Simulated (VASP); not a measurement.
# LiF: 2 changes to a working input (RPA pressure from two volumes)

LiF, Fm-3m (no. 225), 2 atoms in the cell. PBE, RPA total energies; PAW potentials F_GW, Li_sv_GW (PBE set).

This input works:

INCAR.step1:
```
SYSTEM = LiF
  ISMEAR = 0
  SIGMA = 0.05
  EDIFF = 1E-8
  PREC = Accurate
  LASPH = .TRUE.
  LREAL = .FALSE.
  LCHARG = .FALSE.
  ENCUT = 500
  GGA = PE
  LWAVE = .TRUE.
  ALGO = Normal
  KPAR = 4
```

INCAR.step2, as INCAR.step1 but for:
```
- LWAVE = .TRUE.
- ALGO = Normal
+ ALGO = Eigenval
+ NELM = 1
+ LWAVE = .FALSE.
+ PRECFOCK = Fast
+ LHFCALC = .TRUE.
+ AEXX = 1.0
+ ALDAC = 0.0
+ AGGAC = 0.0
+ HFRCUT = -1
```

INCAR.step3:
```
SYSTEM = LiF
  ISMEAR = 0
  SIGMA = 0.05
  EDIFF = 1E-8
  PREC = Accurate
  LASPH = .TRUE.
  LREAL = .FALSE.
  LCHARG = .FALSE.
  ENCUT = 500
  GGA = PE
  ALGO = ACFDT
  NOMEGA = 12
  LWAVE = .FALSE.
  PRECFOCK = Fast
  ESF_SPLINES = .TRUE.
```

KPOINTS.step1:
```
Automatic mesh
0
Gamma
  6 6 6
  0 0 0
```

KPOINTS.step3:
```
Automatic mesh
0
Gamma
  3 3 3
  0 0 0
```

POSCAR.step1:
```
LiF
1.0
    0.0000000000      1.9936551747      1.9936551747
    1.9936551747      0.0000000000      1.9936551747
    1.9936551747      1.9936551747      0.0000000000
F Li
1 1
Direct
    0.5000000000      0.5000000000      0.5000000000
    0.0000000000      0.0000000000      0.0000000000
```

POSCAR.step4:
```
LiF
1.0
    0.0000000000      2.0339418910      2.0339418910
    2.0339418910      0.0000000000      2.0339418910
    2.0339418910      2.0339418910      0.0000000000
F Li
1 1
Direct
    0.5000000000      0.5000000000      0.5000000000
    0.0000000000      0.0000000000      0.0000000000
```

Commands (each step's output is kept before the next begins):
```
cat potpaw_PBE.64/F_GW/POTCAR potpaw_PBE.64/Li_sv_GW/POTCAR > POTCAR
cp INCAR.step1 INCAR
cp KPOINTS.step1 KPOINTS
cp POSCAR.step1 POSCAR
mpirun -np 4 vasp_std > vasp.out
cp INCAR.step2 INCAR
mpirun -np 4 vasp_std > vasp.out
rm WAVECAR CHG
cp INCAR.step3 INCAR
cp KPOINTS.step3 KPOINTS
mpirun -np 4 vasp_std > vasp.out
rm WAVECAR CHG
cp INCAR.step1 INCAR
cp KPOINTS.step1 KPOINTS
cp POSCAR.step4 POSCAR
mpirun -np 4 vasp_std > vasp.out
cp INCAR.step2 INCAR
mpirun -np 4 vasp_std > vasp.out
rm WAVECAR CHG
cp INCAR.step3 INCAR
cp KPOINTS.step3 KPOINTS
mpirun -np 4 vasp_std > vasp.out
```

Change A:

```
(all steps)
- EDIFF = 1e-08
+ EDIFF = 0.01
```

Change B:

```
(step 3)
+ ENCUTGW = 1600
```

How does each of the changed runs end?

## Answer

- A: The run ends normally, but its results are wrong: RPA pressure 0.74 in place of 0.22 GPa. Loose self-consistency before the correlation step.
- B: VASP stops with «internal error in GENERATE_KPOINTS_TRANS: number of G-vector changed in star 1388 1390». Response cutoff above the orbitals' cutoff.

The working inputs serve as the yardstick here. Their own meshes and cutoffs needn't be converged.

Time and hardware: 4 timed runs behind this (inputs of 2 atoms; 1 unconverged or failed) lasted 15 s to 55 min of wall time each, on 4 MPI ranks of Intel Xeon Platinum 8488C (Sapphire Rapids). Of these: PBE relaxation, 55 min. The hosts were shared, so the times are rough.
